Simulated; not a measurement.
**ScAl2: enthalpy against pressure**

ScAl2, Fd-3m, a = 7.587 Å. The structure is a Materials Project entry; whether it is the stable form wasn't checked. The program: PBE, PAW, 420 eV, Γ-centred 8×8×8 mesh on 6 atoms, Gaussian smearing 0.10 eV; no spin polarisation. Cell and atoms are relaxed at each pressure, and no other structure is tried, so the rows at high pressure may lie past a change of phase. y is the enthalpy over the state at zero pressure; there V0 = 18.194 Å³/atom. The pressures are the targets, met within 0.06 GPa.

```
P (GPa) y (eV/atom)
   -1.0      -0.1142
    0.0       0.0000
    1.0       0.1129
    4.0       0.4445
   12.0       1.2855
   25.0            ?
   50.0       4.7533
   90.0       7.8737
```

**Question.** Fit y = c1 P + c2 P² + c3 P³ to the other rows, say what c1 and c2 mean, and predict the missing value.

**Answer.** Least squares on the rows shown. y = 0.11212 P − 0.00042535 P² + 1.6851×10⁻⁶ P³. Since dH/dP = V, c1 is V0: 0.11212 eV/GPa × 160.2 = 17.962 Å³ against 18.194; c2 = −V0/(2B0) gives B0 = 132 GPa, where a Birch–Murnaghan fit to the volumes of the same runs (not shown) gives 88 GPa: a cubic over this range folds the higher terms into c2. Above P = −c2/(3 c3) = 84 GPa the cubic's slope, the volume, would rise with pressure, so the form fails there. At P = 25.0 the fit asked for gives 2.5635 eV/atom. The run gave 2.5509 eV/atom, so the fit is 0.0126 eV/atom too high, 0.16 % of the span of the series, against an rms of 0.0015 eV/atom on the fitted rows. With a term in P⁴ added, a fit to the same known rows predicts 2.5469 eV/atom, so most of the miss is curvature that the known rows already hold. Also, this row ran on the mesh 10×10×10, its neighbour on 8×8×8, which can shift it a little.

The mesh isn't the same in all rows (8×8×8, 10×10×10).

Time and hardware: 8 of the runs behind this (inputs of 6 atoms) took 3.2 to 21 s of wall time each (median 6.7 s), on one thread of AMD EPYC 9R45 (Zen 5) or Arm Neoverse V1. Among them: PBE cell relaxation, 21 s. Launch command: `dft run input.yaml --threads 1 --pin off --max-ram 2560MiB --backend cpu --events-out ev --progress --plain --runs-dir out`. The hosts were shared with other jobs. The program was a development build.
